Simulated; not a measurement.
A plane-wave DFT run (scalar-relativistic PAW potentials unless the input names others): input and command.

```yaml
crystal:
  lattice:
    - [3.5428705023, 0.0, 0.0]
    - [0.0, 3.5428705023, 0.0]
    - [0.0, 0.0, 4.4848696589]
  atoms:
    - { symbol: Fe, position: [0.0, 0.0, 0.0] }
    - { symbol: Fe, position: [0.5, 0.5, 0.0] }
    - { symbol: S, position: [0.0, 0.5, 0.2673808799] }
    - { symbol: S, position: [0.5, 0.0, 0.7326191201] }
basis:
  ecutwfc: 420
kpoints:
  mp_grid: { grid: [12, 12, 10] }
hamiltonian:
  xc: pbe
  dispersion: d3bj
scf:
  occupations: { method: tetrahedron_uncorrected }
output:
  forces: true
  eigenvalues: true
  stress: true
```

```bash
dft run input.yaml --threads 1 --pin off --max-ram 2560MiB --backend cpu --events-out ev --progress --plain --runs-dir out
```

Abridged log:
```
Basis set: ecut = 420 eV, 1107 PW (Γ), exchange–correlation on 48×48×60 points (8 copies of the dense FFT grid, shifted against one another)
Bands: 27, of which v1, the nominal top of the filled ones, is band 22 counted from 1 (21 counted from 0)
Symmetry: 16 space group operations
k-points: 168 of 1440
SCF iter   1: F=—  HF=-10768.274179 eV  |F-HF|=—  |Δ(HF+E_count)|=         —  Δρ=8.02e-3  dr2=1.38e-2  ethr=1.77e-3  ⟨swp⟩=6.0  Hψ=20094  notcnv=0
SCF iter   2: F=—  HF=-10768.269954 eV  |F-HF|=—  |Δ(HF+E_count)|=   4.23e-3  Δρ=4.71e-3  dr2=9.61e-3  ethr=3.14e-5  ⟨swp⟩=2.4  Hψ=9123  notcnv=0  defer=124
SCF iter   3: F=—  HF=-10768.269232 eV  |F-HF|=—  |Δ(HF+E_count)|=   7.22e-4  Δρ=2.80e-3  dr2=2.57e-3  ethr=2.18e-5  ⟨swp⟩=2.1  Hψ=6386  notcnv=0  defer=124
SCF iter   4: F=—  HF=-10768.269181 eV  |F-HF|=—  |Δ(HF+E_count)|=   5.07e-5  Δρ=1.31e-3  dr2=5.66e-4  ethr=5.84e-6  ⟨swp⟩=2.5  Hψ=6181  notcnv=0  defer=124
SCF iter   5: F=—  HF=-10768.269210 eV  |F-HF|=—  |Δ(HF+E_count)|=   2.92e-5  Δρ=2.97e-4  dr2=4.94e-5  ethr=1.29e-6  ⟨swp⟩=2.1  Hψ=6774  notcnv=0  defer=124
SCF iter   6: F=—  HF=-10768.269303 eV  |F-HF|=—  |Δ(HF+E_count)|=   9.27e-5  Δρ=4.68e-5  dr2=1.78e-6  ethr=1.12e-7  ⟨swp⟩=2.0  Hψ=7441  notcnv=0  defer=124
SCF iter   7: F=—  HF=-10768.269304 eV  |F-HF|=—  |Δ(HF+E_count)|=   7.82e-7  Δρ=1.81e-5  dr2=1.52e-7  ethr=4.06e-9  ⟨swp⟩=2.0  Hψ=7189  notcnv=0  defer=124
SCF iter   8: F=-10768.269304 eV  HF=-10768.269304 eV  |F-HF|=1.98e-9  |Δ(HF+E_count)|=   3.40e-8  Δρ=3.58e-6  dr2=6.10e-9  ethr=2.27e-10  ⟨swp⟩=5.4  Hψ=16684  notcnv=0
SCF 1 converged in 8 iterations: F = -10768.269304 eV  dr2 = 6.10e-9
SCF converged after 8 iterations
Free energy (F): -10768.269304 eV
Harris-Foulkes:  -10768.269304 eV  (|F-HF|=1.98e-9)
Internal energy: -10768.269153 eV  (E = F + TS)
E sigma→0 (E₀):  -10768.269304 eV
Entropy (-TS):   -0.000151 eV (-0.038 meV/atom)
Fermi energy:    12.533366 eV
  E_disp       = -1.436609  (pairwise vdW)
--- Forces (eV/Å), atoms counted from 1 ---
  atom   1  Fe     0.00000000     0.00000000     0.00000000
  atom   2  Fe     0.00000000     0.00000000     0.00000000
  atom   3  S      0.00000000     0.00000000    -0.01897050
  atom   4  S      0.00000000     0.00000000     0.01897050
--- Stress (GPa, compression-positive) ---
        5.437926       0.000000       0.000000
        0.000000       5.437926       0.000000
        0.000000       0.000000       5.256424
  P = ⅓ Tr σ = 5.3774 GPa (53.774 kbar)
```

Apart from outputs, empty bands and the relaxation, which only the reference makes, the input differs from a reference run on usual settings in scf.occupations.method: "gaussian" → "tetrahedron_uncorrected"; scf.occupations.width: 0.1 → not typed. The reference, at the same geometry, ended its own course with pressure 5.30 GPa, largest force 0.008 eV/Å, no gap on the mesh. This run converged in 8 SCF iterations with an energy at zero smearing 3.99 meV/atom above the reference's, pressure 5.38 GPa, largest force 0.019 eV/Å, no gap on the mesh.

The run took 6.8 s on 1 thread of Intel(R) Xeon(R) Platinum 8559C (Emerald Rapids), on a shared host, peak memory 0.51 GiB.